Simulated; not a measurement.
# WN2: the band gap up the ladder of functionals

An exercise on one series of results from a longer session: the logs are not shown, and one member is left open.

Code: an electronic-structure code. PAW datasets, plane waves. (Simulation; spin polarisation is off.)

**The cell**

The cell was relaxed beforehand with r2SCAN.

The symmetry is P-6m2 (No. 187, hexagonal); a = 2.910 Å, c = 3.893 Å in the conventional setting, 9.52 Å³ an atom. Near W stand 6 N at 2.09 Å; near N stand 1 N at 1.42 Å and 3 W at 2.09 Å.

As a file:

Space group P-6m2 (No. 187). a = 2.910 Å, b = 2.910 Å, c = 3.893 Å, α = 90.00°, β = 90.00°, γ = 120.00°
```csv
atom,site,symmetry,x,y,z
W,1f,-6m2,0.6667,0.3333,0.5000
N,2g,3m.,0.0000,0.0000,0.8181
```

Set-up of the first run:

input.yaml

```yaml
crystal:
  lattice:
    - [2.9100206186, 0.0, 0.0]
    - [-1.4550103093, 2.5201517812, 0.0]
    - [0.0, 0.0, 3.8928188978]
  atoms:
    - { symbol: W, position: [0.6666666667, 0.3333333333, 0.5] }
    - { symbol: "N", position: [0.0, 0.0, 0.8180545412] }
    - { symbol: "N", position: [0.0, 0.0, 0.1819454588] }
kpoints:
  mp_grid: { grid: [12, 12, 6] }
  band_path:
    path:
      - [[0.0, 0.0, 0.0], [0.5, 1.02844637342e-19, 0.0], [0.3333333333333, 0.3333333333333, 0.0], [0.0, 0.0, 0.0], [0.0, 0.0, 0.5], [0.5, 1.02844637342e-19, 0.5], [0.3333333333333, 0.3333333333333, 0.5], [0.0, 0.0, 0.5]]
      - [[0.5, 1.02844637342e-19, 0.5], [0.5, 1.02844637342e-19, 0.0]]
      - [[0.3333333333333, 0.3333333333333, 0.5], [0.3333333333333, 0.3333333333333, 0.0]]
    npoints: 10
hamiltonian:
  xc: pbe
scf:
  occupations: { method: fermi_dirac, width: 0.02 }
  n_extra_bands: 4
output:
  forces: true
  stress: true
  eigenvalues: true
```

On the command line:

```sh
$ dft run input.yaml --threads 2 --pin off --max-ram 2211MiB --backend cpu --events-out ev --progress --plain --runs-dir out
```

Steps of the session up to this table: PBE band path; Single point with r2SCAN; Single point with HSE06; PBE+SOC; PBE0 at the same geometry; Single point with LDA; G0W0 on PBE; Quasiparticle levels, G0W0@PBE; DDH-PBE0; HSE06+SOC; LC-ωPBE; r2SCAN0 at the same geometry.

One table of the session follows, with a row left open; its other results are not shown here.

| level | gap (eV) |
| --- | --- |
| PBE | 1.12 |
| r2SCAN | 1.24 |
| HSE06 | 1.66 |
| PBE+SOC | 0.86 |
| PBE0 | 2.27 |
| LDA | 1.16 |
| G0W0@PBE (85 empty bands) | 1.34 |
| G0W0@PBE (211 empty bands) | 1.40 |
| DDH-PBE0 | 1.45 |
| HSE06+SOC | 1.35 |
| LC-ωPBE | ? |
| r2SCAN0 | 2.32 |

Q: Estimate the row for LC-ωPBE from the others.

The run gave: gap (eV): 5.19. In the column «gap (eV)» it is the highest.

Meshes: PBE 12×12×6, r2SCAN 12×12×6, HSE06 9×9×4, PBE+SOC 12×12×6, PBE0 9×9×4, LDA 12×12×6, DDH-PBE0 9×9×4, HSE06+SOC 6×6×4, LC-ωPBE 9×9×4, r2SCAN0 9×9×4.

The gap runs from 0.86 eV (PBE+SOC) to 5.19 eV (LC-ωPBE). Against G0W0@PBE, PBE is short by 0.28 eV, at 80 % of it, and r2SCAN 89 %. PBE0 lies 0.61 eV above HSE06, which differs from it by screening the long-range exchange. G0W0 here is at a finite number of bands, screening cutoff and k mesh, not at the basis limit.

Caveats from the session: Warnings in the runs' records: stress scf threshold loose, stress exchange threshold loose.

Cost: 12 timed runs behind this (inputs of 3 atoms) took 1.3 to 81 s of wall time each (median 29 s), on 2 threads of Intel Xeon 6975P-C (Granite Rapids). Of these: LDA single point, 1.3 s; PBE band structure, 1.4 s; r2SCAN single point, 2.5 s; PBE0 single point, 35 s; HSE06 single point, 36 s; r2SCAN0 single point, 41 s. The times give a sense of scale, and aren't a controlled comparison. The hosts were shared with other jobs. The program was a development build.
